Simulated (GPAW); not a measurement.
Write an ASE script for GPAW 26.7.0 that does the following.

```
Task                : relaxation of cell and atoms
Functional          : RPBE
Dispersion          : D4
Potentials or basis : the program's PAW data sets (release 1.2.1) made for this functional
Cutoff              : 800 eV
Basis               : pw
k mesh              : 10 × 10 × 10
Occupations         : fermi-dirac, width 0.05 eV
Spin                : no spin polarisation
Target pressure     : 10 GPa
Maxiter             : 150
Optimizer           : FIRE
Fmax                : 0.01 eV/Å
Max steps           : 40
Target pressure     : 10 GPa
Convergence         : density=1e-05 forces=0.0001
```

The structure of HfN lies in POSCAR:

```
HfN
1.0
    0.0000000000      2.2560000000      2.2560000000
    2.2560000000      0.0000000000      2.2560000000
    2.2560000000      2.2560000000      0.0000000000
Hf N
1 1
Direct
    0.0000000000      0.0000000000      0.0000000000
    0.5000000000      0.5000000000      0.5000000000
```

One way to write it, as run:

run.py

```python
from ase.calculators.mixing import SumCalculator
from ase.filters import FrechetCellFilter
from ase.io import read, write
from ase.optimize import FIRE
from ase.units import GPa
from dftd4.ase import DFTD4
from gpaw import GPAW, PW

atoms = read('POSCAR')

calc = GPAW(mode=PW(800),
            xc='RPBE',
            kpts={'size': (10, 10, 10), 'gamma': True},
            occupations={'name': 'fermi-dirac', 'width': 0.05},
            nbands=19,
            convergence={'density': 1e-05, 'forces': 0.0001},
            maxiter=150,
            txt='gpaw.txt')
atoms.calc = SumCalculator([calc, DFTD4(method='rpbe')])
opt = FIRE(FrechetCellFilter(atoms, scalar_pressure=10 * GPa), trajectory='relax.traj', logfile='-')
done = opt.run(fmax=0.01, steps=40)
calc.write('gs.gpw')
write('result.traj', atoms)
print('Converged:', done)
print('Cell:', atoms.cell.cellpar().round(4))
print('Volume:', round(atoms.get_volume(), 4))
print(atoms.get_scaled_positions().round(5))
```

Potentials or basis: the program's PAW data sets (release 1.2.1) made for this functional, pw.

Command:

```bash
$ OMP_NUM_THREADS=1 python run.py
```

Results of the run:

The relaxed volume is 11.17 Å³/atom. The relaxed cell is a = 3.161 Å, b = 3.161 Å, c = 3.161 Å, α = 60.00°, β = 60.00°, γ = 60.00° and the space group after relaxing (to 0.05 Å) is Fm-3m (No. 225). The energy change on relaxing (the enthalpy is what falls) is +12.4 meV/atom, the ionic steps are 9 and the pressure after relaxing is 9.9 GPa. The band gap on the k mesh is none (metal or under the smearing width) and the dispersion energy per atom is -0.566 eV.

Caveat: the real-space grid changes only in steps as the cell moves; pairwise dispersion overbinds metals, which lowers pressure and volume.

Run time: 6.8 min on 1 thread of Arm Neoverse V1 (shared host), peak memory 0.42 GiB.
